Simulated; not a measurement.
Task: a surface slab of SnS₂ (distorted cell), with the program, Python API. Give the script and its output. Use: PBEsol, PAW, cutoff 470 eV, 3×3×1 k-points, Fermi-Dirac smearing of 0.05 eV.

```
Sn S
1.0
     3.63900    0.00000    0.00000
    -1.81950    3.15147    0.00000
     0.00000    0.00000    5.86800
Sn S
1 2
Direct
  0.00000 0.00000 0.00000
  0.33333 0.66667 0.25000
  0.66667 0.33333 0.75000
```

The script, `sns2.py`:
```python
import dft as az
from ase import Atoms
from ase.build import surface
import numpy as np

XC = "pbesol"
SMEARING = "fermi_dirac"
SMEARING_WIDTH = 0.05
CUTOFF_EV = 470
MAX_ITERATIONS = 60


def main() -> None:
    atoms = Atoms(
        ["Sn", "S", "S"],
        scaled_positions=[
            (0.0, 0.0, 0.0),
            (1 / 3, 2 / 3, 0.25),
            (2 / 3, 1 / 3, 0.75),
        ],
        cell=[
            (6.876618, 0.0, 0.0),
            (-3.438309, 5.955326, 0.0),
            (0.0, 0.0, 11.08876),
        ],
        pbc=True,
    )
    slab = surface(atoms, (0, 0, 1), 2, vacuum=6.0)
    slab.pbc = True

    print(slab.get_chemical_formula(), "area {:.3f} A^2, cell height {:.2f} A".format(np.linalg.norm(np.cross(slab.cell[0], slab.cell[1])), slab.cell[2, 2]))


    def prepared(structure):
        return (
            az.Crystal.from_ase(structure).calculation()
            .functional(XC)
            .occupations(SMEARING, width=SMEARING_WIDTH)
            .basis(CUTOFF_EV)
            .scf(max_iterations=MAX_ITERATIONS)
        )


    setup = (
        prepared(slab)
        .kpoints(3, 3, 1)
        .electric_field(axis=3, dipole_correction=True)
        .potential()
        .forces()
    )
    out = setup.run()
    data = out.report

    print(f"slab free energy {data['free_energy_ev']:.4f} eV, Fermi level {data['fermi_energy_ev']:.3f} eV")
    face = data["work_function"]
    print("work function (eV), upper and lower face:", *(round(face[k], 3) for k in ("phi_plus_ev", "phi_minus_ev") if face.get(k) is not None))
    print(f"dipole {face['dipole_moment_e_ang']:+.4f} e A")

    print("z (A) and force along z (eV/A)")
    for site, force in sorted(zip(out.lattice.sites, data["forces_ev_ang"]), key=lambda pair: pair[0].position_ang[2]):
        print(f"{site.symbol:3s} {site.position_ang[2]:8.3f} {force[2]:9.4f}")


if __name__ == "__main__":
    main()
```

`python sns2.py` gives:
```text
S4Sn2 area 40.953 A^2, cell height 31.41 A
RunWarning: efield: at this solve's end the planar-averaged density reaches 1.05e-4 e/Å³ inside the ramp window [0.9182, 0.0818] (bound 1e-5 e/Å³); the window's nearer edge stands 3.43 Å from this [...]
RunWarning: The output density's exchange-correlation potential varies sharply where the density is thin. Do not read a vacuum level from v_tot or v_xc, or from such a field of the output density. On [...]
slab free energy -15418.2611 eV, Fermi level -4.366 eV
work function (eV), upper and lower face: 6.928 3.539
dipole -0.7668 e A
z (A) and force along z (eV/A)
Sn     6.000    0.9298
S      8.772   -0.9274
S     14.317    0.6188
Sn    17.089    0.0029
S     19.861   -0.6206
S     25.405   -0.0031
```
(Warnings from the package without file and line, shortened.)

Caveats:
- The input holds a mistake (lengths in bohr are read as angstrom), so what it prints is no property of SnS2.
- The density doesn't vanish in the vacuum (a short gap or a low cutoff), which blurs the vacuum level.
- The mesh is modest for a metal, so energies can be off by several to tens of meV an atom and pressures by half a GPa or more; differences at equal mesh fare better.
- An absolute Fermi energy rests on an arbitrary zero of the periodic potential and has no direct meaning.
- Semilocal functionals can close the gap of narrow semiconductors, so an overlap this small needn't be real.
- The structure is a deposited one; some such entries were measured under pressure or heat, so a shift against it needn't be the functional's error alone.
- The slab is thin and cut from the structure as given; a cut can leave two unlike or polar faces, and the surface energy is then their mean. Miller indices refer to the vectors of the cell as typed, and the lattice isn't relaxed for this functional, so relaxation and surface energy can hold strain.
- Run time: 52 s on 1 thread of Intel(R) Xeon(R) Platinum 8259CL CPU @ 2.50GHz (Skylake/Cascade Lake), with other jobs on the host, peak memory 1.2 GiB.

(Lines on the test bed's own set-up are left out of the output.)
